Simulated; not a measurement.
## Calculated with an electronic-structure code: ScAg$_{4}$, settings compared

The command:

```bash
dft run input.yaml --threads 1 --pin off --max-ram 2560MiB --backend cpu --events-out ev --progress --plain --runs-dir out
```

The input file (plane waves):

```yaml
crystal:
  lattice:
    - [0.0, 0.0, 4.0914]
    - [3.30542, -3.30542, 2.0457]
    - [3.30542, 3.30542, -2.0457]
  atoms:
    - { symbol: Ag, position: [0.4, 0.8, 0.6] }
    - { symbol: Ag, position: [0.2, 0.4, 0.8] }
    - { symbol: Ag, position: [0.6, 0.2, 0.4] }
    - { symbol: Ag, position: [0.8, 0.6, 0.2] }
    - { symbol: Sc, position: [0.0, 0.0, 0.0] }
  symmetry: { tolerance: 0.0003 }
kpoints:
  mp_grid: { grid: [5, 5, 5], shift: [0, 0, 0] }
magnetization:
  spin_polarized: false
scf:
  occupations: { method: fermi_dirac }
hamiltonian:
  pseudopotentials: { kind: paw }
  xc: pbe
basis:
  ecutwfc: 420
output:
  forces: true
  stress: true
  eigenvalues: true
  write_density: true
  write_potential: true
  elf: true
  volumetric_format: npy
```

Origin of the cell: a database entry, scaled a little.

The smearing width isn't typed, so it takes its default of 0.1 eV.

Output of this run (shortened):

```
Pseudopotentials: kind: paw
Pseudopotential: Ag, paw, valence charge 19, recommended cutoff 420 eV (normal), Ag.paw
Pseudopotential: Sc, paw, valence charge 11, recommended cutoff 420 eV (normal), Sc.paw
Functional definition: PBE
  exchange = pbe_x(kappa = kappa, mu = beta*pi^2/3)
  correlation = pbe_c(beta = beta)
Crystal: 5 atoms, lattice volume = 89.404 Å³
Basis set: ecut = 420 eV, 1759 PW (Γ), exchange–correlation on 60×72×72 points (8 copies of the dense FFT grid, shifted against one another)
Bands: 53, of which v1, the nominal top of the filled ones, is band 44 counted from 1 (43 counted from 0)
Symmetry: 8 space group operations
Space group: I4/m (ITA 87), of the structure as read, at distance tolerance 1.3e-3 Å
k-points: 21 of 125
[… 4 lines left out …]
Initial density: superposition of atomic densities (neutral atoms: chi_scale 0, normalization atom), corrected by the library's trained network
Functional: x = pbe(κ = 0.804, μ = 0.219515), c = pbe(β = 0.066725)
SCF iter   1: F=—  HF=-32499.085980 eV  Δρ=1.63e-3  dr2=1.19e-3
SCF iter   2: F=—  HF=-32499.087579 eV  Δρ=8.63e-4  dr2=3.41e-4
SCF iter   3: F=—  HF=-32499.087670 eV  Δρ=1.45e-4  dr2=1.86e-5
SCF iter   4: F=—  HF=-32499.087696 eV  Δρ=4.41e-5  dr2=1.46e-6
SCF iter   5: F=-32499.087696 eV  HF=-32499.087696 eV  Δρ=9.92e-6  dr2=5.28e-8
SCF iter   6: F=-32499.087696 eV  HF=-32499.087696 eV  Δρ=1.94e-6  dr2=2.71e-9
SCF 1 converged in 6 iterations: F = -32499.087696 eV  dr2 = 2.71e-9
SCF converged after 6 iterations
Free energy (F): -32499.087696 eV
Harris-Foulkes:  -32499.087696 eV  (|F-HF|=8.19e-10)
Internal energy: -32499.032118 eV  (E = F + TS)
E sigma→0 (E₀):  -32499.059907 eV
Entropy (-TS):   -0.055578 eV (-11.116 meV/atom)
Fermi energy:    16.080859 eV
--- Per-component energies (eV) ---
  E_band       = -1157.400181
  E_kinetic    = 2369.547097
  E_local      = -10167.012364  (includes V_loc(G=0)·N_el)
  E_nonlocal   = 396.815080
  E_hartree    = 4535.184971
  E_xc         = -846.399799
  E_vxc        = -1072.282247  (∫ρ·V_xc dr)
  E_paw        = -16558.753554  (= ΣΔE_a)
  E_vpaw       = -1754.838939  (= ΣTr[D̂ρ^β])
  E_aug_tail   = 0.001304  (compensation charges beyond the density's cutoff)
  E_ewald      = -12228.414854
  E_smearing   = -0.055578  (= −TS)
  Σ components = -32499.087696   (vs F -32499.087696, Δ=0.00e0)
--- Forces (eV/Å), atoms counted from 1 ---
  atom   1  Ag    -0.001104     0.006177     0.000000
  atom   2  Ag    -0.006177    -0.001104     0.000000
  atom   3  Ag     0.001104    -0.006177     0.000000
  atom   4  Ag     0.006177     0.001104     0.000000
  atom   5  Sc    -0.000000    -0.000000     0.000000
  max |Σ_I F_I| component: 7.81e-18 eV/Å
--- Stress (GPa, compression-positive) ---
        1.758804      -0.000000      -0.000000
        0.000000       1.758804       0.000000
        0.000000       0.000000       2.368183
  P = ⅓ Tr σ = 1.9619 GPa (19.619 kbar)
```

The same input was run again with these changes:

1. `scf.convergence.dr2_threshold` default → 1.0e-06
2. `basis.xc_grid` default → 1; `scf.n_extra_bands` default → 2
3. `basis.ecutwfc` 420 → "450 eV"; `scf.occupations.method` fermi_dirac → cold; `scf.occupations.width` default → 0.005
4. `crystal.atoms[0].symbol` Ag → Xx; `scf.max_iter` default → 80

```
 run            end  SCF iterations  P (GPa)  max force component (eV/Å)  moment (μB)  ΔE(σ→0) (meV/atom)
base      converged               6     1.96                       0.006            –                   0
   1      converged               6     1.96                       0.006            –                0.00
   2      converged               6     1.96                       0.006            –                0.00
   3      converged               5     1.85                       0.010            –               -0.34
   4  input refused               0        –                           –            –                   –
```

Energies are compared only where functional, datasets, charge and starting cell are the same.

Caveats of the base run: no moments, though an odd count or open d shells may carry them; the k mesh is coarse if the cell is a metal.

Run 1: the SCF threshold is loose for forces.

Time of the base run: 5.8 s on 1 thread of Arm Neoverse V2, with other jobs on the host, peak memory 0.38 GiB, from the program's own first density.
